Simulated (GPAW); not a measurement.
# SiO2 (P4_2/mnm) in GPAW: single point with TB-mBJ

Aim: the single point of SiO2 with TB-mBJ.

All numbers are computed with GPAW 26.7.0; they aren't measurements. Logs are shortened: lines on timing, memory, paths and dates and some standing lists are left out, and cuts for length are marked. The log counts tension as positive stress, the text compression.

## Step 1: The structure

The structure is tetragonal, space group P4_2/mnm (No. 136). The conventional cell has a = 4.233 Å, b = 4.233 Å, c = 2.693 Å, α = 90.00°, β = 90.00°, γ = 90.00°. Si (site symmetry mmm) is surrounded by 6 O at 1.78 to 1.84 Å. O (site symmetry m2m) has 3 Si at 1.78 to 1.84 Å as nearest neighbours.

The cell comes from a database or a generator and needn't be the stable form of this composition.

## Step 2: Single point, TB-mBJ

Input file run.py:

```python
from ase import Atoms
from ase.dft.bandgap import bandgap
from ase.io import write
from gpaw import GPAW, PW

atoms = Atoms(['Si', 'Si', 'O', 'O', 'O', 'O'],
              cell=[[4.233169, 0.0, 0.0],
                    [0.0, 4.233169, 0.0],
                    [0.0, 0.0, 2.693495]],
              scaled_positions=[[0.0, 0.0, 0.0],
                                [0.5, 0.5, 0.5],
                                [0.806839, 0.193161, 0.5],
                                [0.306839, 0.306839, 0.0],
                                [0.193161, 0.806839, 0.5],
                                [0.693161, 0.693161, 0.0]],
              pbc=True)

calc = GPAW(mode=PW(800),
            xc='TB09',
            kpts={'size': (6, 6, 8), 'gamma': True},
            occupations={'name': 'fermi-dirac', 'width': 0.05},
            nbands=30,
            convergence={'density': 1e-05, 'energy': 1e-05},
            eigensolver='cg',
            maxiter=150,
            txt='gpaw.txt')
atoms.calc = calc
energy = atoms.get_potential_energy()
calc.write('gs.gpw')
write('result.traj', atoms)
print('Fermi level:', round(calc.get_fermi_level(), 4), 'eV')
print(f'Gap: {bandgap(calc)[0]:.4f} eV, direct: {bandgap(calc, direct=True)[0]:.4f} eV')
```

Potentials or basis: GPAW PAW data sets for LDA (gpaw-data 1.2.1), pw.

Run with:

```
$ OMP_NUM_THREADS=1 python run.py
```

gpaw.txt:

```text
___ ___ ___ _ _ _
 |   |   |_  | | | |
 | | | | | . | | | |
 |__ |  _|___|_____|  26.7.0
 |___|_|

Input parameters:
  convergence: {density: 1e-05,
                energy: 1e-05}
  eigensolver: cg
  kpts: {gamma: True,
         size: (6, 6, 8)}
  maxiter: 150
  mode: {ecut: 800.0,
         name: pw}
  nbands: 30
  occupations: {name: fermi-dirac,
                width: 0.05}
  xc: TB09

System changes: positions, numbers, cell, pbc, initial_charges, initial_magmoms

Initialize ...

species:
  Si:
    name:    Silicon
    Z:       14.0
    valence: 4
    core:    10
    charge:  0.0  # [|e|]
    compensation charges:
      type: gauss
      rc: 0.33  # [Å]
      lmax: 2
    cutoffs:
      filter: 1.86  # [Å]
      core: 2.06  # [Å]
    projectors
    | kind |    occ | energy [eV] | rcut [Å] |
    |------|--------|-------------|----------|
    |   3s |  2.000 |     -10.878 |    1.058 |
    |   3p |  2.000 |      -4.162 |    1.058 |
    |    s |        |      16.334 |    1.058 |
    |    p |        |      23.049 |    1.058 |
    |    d |        |       0.000 |    1.058 |

    Using partial waves for Si as LCAO basis

  O:
    name:    Oxygen
    Z:       8.0
    valence: 6
    core:    2
    charge:  0.0  # [|e|]
    compensation charges:
      type: gauss
      rc: 0.21  # [Å]
      lmax: 2
    cutoffs:
      filter: 1.17  # [Å]
      core: 0.83  # [Å]
    projectors
    | kind |    occ | energy [eV] | rcut [Å] |
    |------|--------|-------------|----------|
    |   2s |  2.000 |     -23.752 |    0.688 |
    |   2p |  4.000 |      -9.195 |    0.598 |
    |    s |        |       3.459 |    0.688 |
    |    p |        |      18.016 |    0.598 |
    |    d |        |       0.000 |    0.619 |

    Using partial waves for O as LCAO basis

Reference energy: -23829.058639  # eV

Spin-paired calculation

Convergence criteria:
 Maximum [total energy] change in last 3 cyles: 1e-05 eV / valence electron
 Maximum integral of absolute [dens]ity change: 1e-05 electrons / valence electron
 Maximum integral of absolute [eigenst]ate change: 4e-08 eV^2 / valence electron
 Maximum number of scf [iter]ations: 150
 (Square brackets indicate name in SCF output, whereas a 'c' in
 the SCF output indicates the quantity has converged.)

Symmetries present (total): 8

  ( 1  0  0)  ( 1  0  0)  ( 0  1  0)  ( 0  1  0)  ( 0 -1  0)  ( 0 -1  0)
  ( 0  1  0)  ( 0  1  0)  ( 1  0  0)  ( 1  0  0)  (-1  0  0)  (-1  0  0)
  ( 0  0  1)  ( 0  0 -1)  ( 0  0  1)  ( 0  0 -1)  ( 0  0  1)  ( 0  0 -1)

  (-1  0  0)  (-1  0  0)
  ( 0 -1  0)  ( 0 -1  0)
  ( 0  0  1)  ( 0  0 -1)

288 k-points: 6 x 6 x 8 Monkhorst-Pack grid + [1/12,1/12,1/16]
65 k-points in the irreducible part of the Brillouin zone
       k-points in crystal coordinates                weights
   0:     0.00000000    0.00000000    0.00000000          1/288
   1:     0.00000000    0.00000000    0.12500000          2/288
   2:     0.00000000    0.00000000    0.25000000          2/288
   3:     0.00000000    0.00000000    0.37500000          2/288
   4:     0.00000000    0.00000000    0.50000000          1/288
   5:     0.16666667   -0.16666667    0.00000000          2/288
   6:     0.16666667   -0.16666667    0.12500000          4/288
   7:     0.16666667   -0.16666667    0.25000000          4/288
   8:     0.16666667   -0.16666667    0.37500000          4/288
   9:     0.16666667   -0.16666667    0.50000000          2/288
          ...
  64:     0.50000000    0.50000000    0.50000000          1/288

Wave functions: Plane wave expansion
  Cutoff energy: 800.000 eV
  Number of coefficients (min, max): 2462, 2512
  Pulay-stress correction: 0.000000 eV/Ang^3 (de/decut=0.000000)
  Using FFTW library
  ScaLapack parameters: grid=1x1, blocksize=None
  Wavefunction extrapolation:
    Improved wavefunction reuse through dual PAW basis

Occupation numbers: Fermi-Dirac:
  width: 0.0500  # eV

Eigensolver
   CG(niter=4, rtol=3.0e-01)

Densities:
  Coarse grid: 28*28*18 grid
  Fine grid: 56*56*36 grid
  Total Charge: 0.000000

Density mixing:
  Method: separate
  Backend: msr1
  Linear mixing parameter: 0.05
  old densities: 10
  Width of damping distribution: 1.1
  Damping of long wavelength oscillations: 20

Hamiltonian:
  XC and Coulomb potentials evaluated on a 56*56*36 grid
  Using the TB09 Exchange-Correlation functional
  External potential:
    NoExternalPotential

XC parameters: TB09 with 2 nearest neighbor stencil

Number of atoms: 6
Number of atomic orbitals: 24
Number of bands in calculation: 30
Number of valence electrons: 32
Bands to converge: occupied

... initialized

Initializing position-dependent things.

Density initialized from atomic densities
Creating initial wave functions:
  24 bands from LCAO basis set
  6 bands from random numbers

    .---------.
   /|         |
  / |O        |
 *  .--Si-----.
 | /      O  /
 |/  O      /
 Si--------*

Atomic positions and initial magnetic moments

Positions:
   0 Si     0.000000    0.000000    0.000000    ( 0.0000,  0.0000,  0.0000)
   1 Si     2.116585    2.116585    1.346747    ( 0.0000,  0.0000,  0.0000)
   2 O      3.415486    0.817683    1.346747    ( 0.0000,  0.0000,  0.0000)
   3 O      1.298901    1.298901    0.000000    ( 0.0000,  0.0000,  0.0000)
   4 O      0.817683    3.415486    1.346747    ( 0.0000,  0.0000,  0.0000)
   5 O      2.934268    2.934268    0.000000    ( 0.0000,  0.0000,  0.0000)

Unit cell:
           periodic     x           y           z      points  spacing
  1. axis:    yes    4.233169    0.000000    0.000000    28     0.1512
  2. axis:    yes    0.000000    4.233169    0.000000    28     0.1512
  3. axis:    yes    0.000000    0.000000    2.693495    18     0.1496

  Lengths:   4.233169   4.233169   2.693495
  Angles:   90.000000  90.000000  90.000000

Effective grid spacing dv^(1/3) = 0.1507

iter:   1  1888.286309
iter:   2  1907.301893   +1.31  -0.62
iter:   3  1902.486652   +0.58  -0.91
iter:   4  1910.216706   -0.42  -0.84
iter:   5  1917.698710   -0.05  -1.04
iter:   6  1922.788717   -0.51  -1.28
iter:   7  1925.203420   -1.46  -1.50
iter:   8  1924.384444   -1.62  -1.76
iter:   9  1924.210996   -2.42  -1.70
iter:  10  1923.698611   -2.87  -1.69
iter:  11  1923.490275   -2.55  -1.63
[... 8 lines left out ...]
iter:  20  1926.184736   -3.74  -3.14
iter:  21  1926.247013   -3.99  -3.45
iter:  22  1926.161880   -4.69  -3.62
iter:  23  1926.203316   -4.71  -3.46
iter:  24  1926.205286   -4.79  -4.84
iter:  25  1926.208701   -6.12  -4.76
iter:  26  1926.216816   -6.12  -4.69
iter:  27  1926.217775   -6.82  -4.56
iter:  28  1926.221774   -7.10  -4.53
iter:  29  1926.223545   -7.15  -4.94
iter:  30  1926.223173   -8.01c -5.06c
iter:  31  1926.224540   -8.20c -4.96
iter:  32  1926.225875   -7.67c -5.40c
iter:  33  1926.225673   -8.55c -6.30c
iter:  34  1926.225964c  -9.47c -6.22c

Converged after 34 iterations.

Dipole moment: (-0.000000, 0.000000, -0.000000) |e|*Ang

Energy contributions relative to reference atoms: (reference = -23829.058639)

Kinetic:        -20.095701
Potential:      +35.243481
External:        +0.000000
XC:            +1912.417282
Entropy (-ST):   -0.000000
Local:           -1.339099
SIC:             +0.000000
--------------------------
Free energy:   +1926.225964
Extrapolated:  +1926.225964

Showing only first 2 kpts
 Kpt  Band  Eigenvalues  Occupancy
  0    14      7.70499    2.00000
  0    15      8.49843    2.00000
  0    16     15.34023    0.00000
  0    17     17.44503    0.00000

  1    14      7.56674    2.00000
  1    15      8.34465    2.00000
  1    16     16.06793    0.00000
  1    17     18.42893    0.00000

Fermi level: 9.41142

Gap: 6.842 eV
Transition (v -> c):
  (s=0, k=0, n=15, [0.00, 0.00, 0.00]) -> (s=0, k=0, n=16, [0.00, 0.00, 0.00])
No difference between direct/indirect transitions
Writing to gs.gpw (mode='')
```

Run time: 4.3 min. Hardware: 1 thread of Intel Xeon Platinum 8488C (Sapphire Rapids), shared host; peak memory 0.33 GiB.

Results:

```
Band gap on the k mesh : 6.84 eV, direct
```

Caveat: a model potential gives levels but no total energy. A k mesh can miss the band edges.
